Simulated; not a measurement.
# ZnH2O2: the band gap up the ladder of functionals

An exercise on one series of results from a longer session: the logs are not shown, and one member is left open.

Program: an electronic-structure code. PAW datasets, plane waves. The values are computed, spin-unpolarised, and not measurements.

## The structure to begin with

The cell was relaxed beforehand with r2SCAN+rVV10.

It is trigonal, P-3m1 (No. 164); conventional cell a = 3.174 Å, c = 4.524 Å, 7.90 Å³ an atom. Around Zn lie 6 O at 2.10 Å; around H lie 1 O at 0.96 Å; around O lie 1 H at 0.96 Å.

Structure file:

```cif
data_structure
_symmetry_space_group_name_H-M 'P-3m1'
_symmetry_Int_Tables_number 164
_cell_length_a 3.1745
_cell_length_b 3.1745
_cell_length_c 4.5244
_cell_angle_alpha 90.000
_cell_angle_beta 90.000
_cell_angle_gamma 120.000
_cell_volume 39.48
loop_
_atom_site_label
_atom_site_type_symbol
_atom_site_symmetry_multiplicity
_atom_site_Wyckoff_symbol
_atom_site_fract_x
_atom_site_fract_y
_atom_site_fract_z
_atom_site_occupancy
Zn1 Zn 1 a 0.00000 0.00000 0.00000 1
H1 H 2 d 0.66667 0.33333 0.55857 1
O1 O 2 d 0.66667 0.33333 0.77179 1
```

Set-up of the first run:

Contents of input.yaml:

```yaml
crystal:
  lattice:
    - [3.1744508687, 0.0, 0.0]
    - [-1.5872254343, 2.7491550953, 0.0]
    - [0.0, 0.0, 4.5243928821]
  atoms:
    - { symbol: Zn, position: [0.0, 0.0, 0.0] }
    - { symbol: H, position: [0.6666666667, 0.3333333333, 0.5585746875] }
    - { symbol: H, position: [0.3333333333, 0.6666666667, 0.4414253125] }
    - { symbol: O, position: [0.6666666667, 0.3333333333, 0.771792946] }
    - { symbol: O, position: [0.3333333333, 0.6666666667, 0.228207054] }
kpoints:
  mp_grid: { grid: [12, 12, 6] }
  band_path:
    path:
      - [[0.0, 0.0, 0.0], [0.5, -7.997669606081e-18, -2.478461047702e-34], [0.3333333333333, 0.3333333333333, -4.956922095403e-34], [0.0, 0.0, 0.0], [0.0, -1.147681566733e-50, 0.5], [0.5, -7.997669606081e-18, 0.5], [0.3333333333333, 0.3333333333333, 0.5], [0.0, -1.147681566733e-50, 0.5]]
      - [[0.5, -7.997669606081e-18, 0.5], [0.5, -7.997669606081e-18, -2.478461047702e-34]]
      - [[0.3333333333333, 0.3333333333333, 0.5], [0.3333333333333, 0.3333333333333, -4.956922095403e-34]]
    npoints: 10
hamiltonian:
  xc: pbe
scf:
  occupations: { method: fermi_dirac, width: 0.02 }
  n_extra_bands: 5
output:
  forces: true
  stress: true
  eigenvalues: true
```

Started as:

```console
$ dft run input.yaml --threads 4 --pin off --max-ram 5529MiB --backend cpu --events-out ev --progress --plain --runs-dir out
```

Steps of the session up to this table: Band structure with PBE; r2SCAN at the same geometry; Single point with HSE06; Single point with PBE0; LDA; DDH-PBE0 at the same geometry; Single point with Hartree-Fock.

One of the session's tables, all rows but one given; the rest of the session is left out.

| level | gap (eV) |
| --- | --- |
| PBE | 2.61 |
| r2SCAN | 3.20 |
| HSE06 | 4.56 |
| PBE0 | ? |
| LDA | 2.45 |
| DDH-PBE0 | 5.80 |
| Hartree-Fock | 13.98 |

**Question.** Estimate the row for PBE0.

**Answer.** gap (eV): 5.29. In the column «gap (eV)» it lies between HSE06 (4.56) and DDH-PBE0 (5.80).

Meshes: PBE 12×12×6, r2SCAN 12×12×6, HSE06 6×6×4, PBE0 6×6×4, LDA 12×12×6, DDH-PBE0 6×6×4, Hartree-Fock 6×6×4

In words: The gap runs from 2.45 eV (LDA) to 13.98 eV (Hartree-Fock). PBE reaches 57 % of the HSE06 value, and r2SCAN 70 %. PBE0 lies 0.73 eV above HSE06, which differs from it by screening the long-range exchange.

Limits of these values: Warnings in the runs' records: stress exchange threshold loose, stress scf threshold loose.

Cost: 7 timed runs behind this (inputs of 5 atoms) needed 1.5 to 44 s of wall time each (median 25 s), on 4 threads of Arm Neoverse V1. Of these: LDA single point, 1.5 s; PBE band structure, 2.1 s; r2SCAN single point, 4 s; PBE0 single point, 25 s; HSE06 single point, 25 s. Each time covers all that its run computed. The hosts were shared with other jobs. The program was a development build.
